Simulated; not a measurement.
Predict the output of the script below (the Python package of the program (0.2.0)).

`disp_te4mo3.py`:
```python
"""D3 and D4 dispersion energy of Te4Mo3, with no SCF."""

import dft as az
import numpy as np

vectors0 = np.array([
    [5.0895, 2.93842, 3.89133],
    [-5.0895, 2.93842, 3.89133],
    [0.0, -5.87685, 3.89133],
])
sites = [
    ("Te", [0.29112, 0.29112, 0.29112]),
    ("Te", [0.70888, 0.70888, 0.70888]),
    ("Te", [0.87742, 0.61856, 0.24499]),
    ("Te", [0.24499, 0.87742, 0.61856]),
    ("Te", [0.61856, 0.24499, 0.87742]),
    ("Te", [0.12258, 0.38144, 0.75501]),
    ("Te", [0.75501, 0.12258, 0.38144]),
    ("Te", [0.38144, 0.75501, 0.12258]),
    ("Mo", [0.95521, 0.25991, 0.08152]),
    ("Mo", [0.08152, 0.95521, 0.25991]),
    ("Mo", [0.25991, 0.08152, 0.95521]),
    ("Mo", [0.04479, 0.74009, 0.91848]),
    ("Mo", [0.91848, 0.04479, 0.74009]),
    ("Mo", [0.74009, 0.91848, 0.04479]),
]


def make_crystal(cell):
    crystal = az.Crystal(lattice=az.Lattice.of(cell))
    for symbol, position in sites:
        crystal = crystal.atom(symbol, position)
    return crystal

atoms = [(site[0], site[1]) for site in sites]
print("dispersion energy and pressure at linear scale factors", (0.98, 1.0, 1.02))
for functional in (az.Functional.R2SCAN, az.Functional.PBE0):
    for method in ("d3bj", "d4"):
        damping = az.dispersion_damping(method=method, xc=functional)
        line = []
        for scale in (0.98, 1.0, 1.02):
            term = az.pairwise_dispersion(vectors=(vectors0 * scale).tolist(), atoms=atoms, damping=damping, periodic=(True, True, True))
            line.append(f"{term.energy_ev / len(atoms):.4f} eV/atom, {np.trace(term.stress_gpa) / 3:.2f} GPa")
        print(functional.value, method, "|", " | ".join(line))
print("charges of the D4 model in the last cell:", np.round(term.partial_charges_e, 3))
```

```console
$ python disp_te4mo3.py
dispersion energy and pressure at linear scale factors (0.98, 1.0, 1.02)
disp_te4mo3.py:39: DeckWarning: the engine holds no damping parameters fitted to this dispersion correction and functional, so the run takes those fitted to r2scan beside the three-body term, which d3bj leaves out (hamiltonian.dispersion, under Limitations)
  damping = az.dispersion_damping(method=method, xc=functional)
r2scan d3bj | -0.2608 eV/atom, -1.81 GPa | -0.2452 eV/atom, -1.60 GPa | -0.2309 eV/atom, -1.41 GPa
r2scan d4 | -0.1863 eV/atom, -1.13 GPa | -0.1764 eV/atom, -1.02 GPa | -0.1672 eV/atom, -0.92 GPa
pbe0 d3bj | -0.6185 eV/atom, -4.26 GPa | -0.5818 eV/atom, -3.78 GPa | -0.5479 eV/atom, -3.36 GPa
pbe0 d4 | -0.5374 eV/atom, -3.40 GPa | -0.5079 eV/atom, -3.05 GPa | -0.4803 eV/atom, -2.74 GPa
charges of the D4 model in the last cell: [-0.24  -0.24  -0.231 -0.231 -0.231 -0.231 -0.231 -0.231  0.311  0.311
  0.311  0.311  0.311  0.311]
```

Time and hardware: the run behind this (14 atoms in its input) needed 2.1 s of wall time on one thread of AMD EPYC 7R43 (Zen 3). The host was shared with other jobs. The program was a development build.
